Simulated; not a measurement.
# Al2O3: an axial (c/a) deformation path

One table from this session's results is given with a row withheld; the runs are named, their logs left out.

Computed with an electronic-structure code (DFT LDA, scalar-relativistic, plane waves, PAW, unless a step's input says otherwise).

### The structure to begin with

Symmetry: R3m, No. 160, trigonal system. The conventional cell has a = 3.002 Å, b = 3.002 Å, c = 17.300 Å, α = 90.00°, β = 90.00°, γ = 120.00°. Al (site symmetry 3m) is surrounded by 6 O at 1.96 to 1.98 Å. Al (site symmetry 3m) is surrounded by 5 O at 1.73 to 1.96 Å. O (site symmetry 3m) has 3 Al at 1.73 Å as nearest neighbours. Around O (site symmetry 3m) lie 4 Al at 1.92 to 1.98 Å. Around O (site symmetry 3m) lie 4 Al at 1.96 Å.

Coordinates:

```cif
data_structure
_symmetry_space_group_name_H-M 'R3m:H'
_symmetry_Int_Tables_number 160
_cell_length_a 3.0017
_cell_length_b 3.0017
_cell_length_c 17.3001
_cell_angle_alpha 90.000
_cell_angle_beta 90.000
_cell_angle_gamma 120.000
_cell_volume 134.99
loop_
_atom_site_label
_atom_site_type_symbol
_atom_site_symmetry_multiplicity
_atom_site_Wyckoff_symbol
_atom_site_fract_x
_atom_site_fract_y
_atom_site_fract_z
_atom_site_occupancy
Al1 Al 3 a 0.00000 0.00000 0.19294 1
Al2 Al 3 a 0.66667 0.33333 0.02659 1
O1 O 3 a 0.00000 0.00000 0.02817 1
O2 O 3 a 0.33333 0.66667 0.24879 1
O3 O 3 a 0.66667 0.33333 0.13984 1
```

It goes back to an entry of the Materials Project, which need not be the stable form.

No relaxation comes first: the listed cell is the starting point.

The first run:

At fixed volume and fractional coordinates, lengths along (0.000, 0.000, 1.000) are scaled against those across it; ρ is that ratio over its starting value.

The input, input.yaml:

```yaml
crystal:
  lattice:
    - [1.5843909772, 0.9147485572, 5.1745709616]
    - [-1.5843909772, 0.9147485572, 5.1745709616]
    - [0.0, -1.8294971144, 5.1745709616]
  atoms:
    - { symbol: Al, position: [0.80706128, 0.80706128, 0.80706128] }
    - { symbol: Al, position: [0.30673961, 0.30673961, 0.30673961] }
    - { symbol: O, position: [0.97182741, 0.97182741, 0.97182741] }
    - { symbol: O, position: [0.41787587, 0.41787587, 0.41787587] }
    - { symbol: O, position: [0.19349481, 0.19349481, 0.19349481] }
basis:
  ecutwfc: 420
kpoints:
  mp_grid: { grid: [12, 12, 12] }
hamiltonian:
  xc: lda
scf:
  occupations: { method: gaussian, width: 0.05 }
output:
  forces: true
  stress: true
  eigenvalues: true
```

Launch:

```sh
$ dft run input.yaml --threads 1 --pin off --max-ram 2560MiB --backend cpu --events-out ev --progress --plain --runs-dir out
```

Steps of the session up to this table: ρ = 0.850; ρ = 1.200; Point ρ = 0.920; At ρ = 1.100; At ρ = 0.960; Point ρ = 1.050; Point ρ = 0.800; Point ρ = 1.300.

One table of the session follows, with a row left open; its other results are not shown here.

The scan, with free energies counted from the undisturbed cell:

| ρ | ΔE (meV/atom) | pressure (GPa) | gap on the mesh (eV) |
| --- | --- | --- | --- |
| 0.800 | 298.9 | 1.5 | 3.21 |
| 0.850 | 158.3 | -2.4 | 3.58 |
| 0.920 | 41.5 | -4.7 | 3.89 |
| 0.960 | ? | ? | ? |
| 1.000 | 0.0 | -3.9 | 4.22 |
| 1.050 | 17.3 | -2.1 | 4.37 |
| 1.100 | 64.9 | 0.6 | 4.47 |
| 1.200 | 243.9 | 8.1 | 3.99 |
| 1.300 | 523.4 | 17.8 | 2.89 |

Estimate the missing values for ρ = 0.960.

Worked estimate for «ΔE (meV/atom)». A straight line through the neighbours (0.920, 41.5) and (1.000, 0.0) gives 41.5 + (0.0 − 41.5) × (0.960 − 0.920) / (1.000 − 0.920) = 20.8; a parabola fitted to 4 rows on both sides gives 9.0.

The run gave: ΔE (meV/atom): 9.6; pressure (GPa): -4.7; gap on the mesh (eV): 4.06. In «ΔE (meV/atom)» the line misses by +11.2 and the parabola by -0.6.

Time and hardware: 8 of the runs behind this (LDA single point; inputs of 5 atoms) took 21 to 34 s of wall time each (median 22 s), on one thread of Intel Xeon at 2.5 GHz (Skylake/Cascade Lake). The hosts were shared with other jobs. The program was a development build.
